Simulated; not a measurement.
## ScCuO$_{2}$: frozen-core PAW against all-electron methods

```yaml
crystal:
  lattice:
    - [1.60775, 0.92823, 5.58240]
    - [-1.60775, 0.92823, 5.58240]
    - [0.00000, -1.85647, 5.58240]
  atoms:
    - { symbol: Sc, position: [0.50000, 0.50000, 0.50000] }
    - { symbol: Cu, position: [0.00000, 0.00000, 0.00000] }
    - { symbol: O, position: [0.10520, 0.10520, 0.10520] }
    - { symbol: O, position: [0.89480, 0.89480, 0.89480] }
```

Atoms are numbered in the order listed.

The geometry is COD entry 1539824, unchecked; take it as a test cell. The listed cell was then made from it by scaling, straining or moving an atom.

Levels of theory: DFT, PBEsol, PAW with the program's default frozen-core files, scalar-relativistic; DFT, PBEsol, all-electron PAW with datasets made for the crystal, scalar-relativistic; DFT, PBEsol, all-electron LAPW, scalar-relativistic.

For PAW: a Γ-centred 12×12×12 k mesh, Fermi–Dirac smearing of 0.05 eV, cutoff 420 eV, no spin polarisation; the PAW files were made with PBE, and the program remakes their frozen cores for this functional. The crystal-made all-electron datasets (AE datasets) take a cutoff of 560 eV at this cell. LAPW targets a basis error of 1 meV/atom. The runs share mesh, smearing and spin set-up. Plane-wave (PAW) pressures include the program's estimate of the Pulay term.

Stress and pressure are positive in compression.

```json
{"quantity": "pressure (GPa)", "PAW": "1.43", "AE datasets": "1.49", "LAPW": "1.48"}
{"quantity": "stress xx (GPa)", "PAW": "-1.88", "AE datasets": "-1.87", "LAPW": "-1.87"}
{"quantity": "stress zz (GPa)", "PAW": "8.07", "AE datasets": "8.20", "LAPW": "8.20"}
{"quantity": "force on O3, z (eV/Å)", "PAW": "1.184", "AE datasets": "1.193", "LAPW": "1.193"}
{"quantity": "band gap (eV)", "PAW": "2.081", "AE datasets": "2.075", "LAPW": "2.075"}
```

PAW's pressure differs from the LAPW value by -0.05 GPa.

Timing: 3 timed runs behind this (inputs of 4 atoms) took 11 s to 3.4 min of wall time each, on one thread of Arm Neoverse V2. Launch command: `dft run input.yaml --threads 1 --pin off --max-ram 4096MiB --backend cpu --events-out ev --progress --plain --runs-dir out`. The hosts were shared with other jobs. The program was a development build.
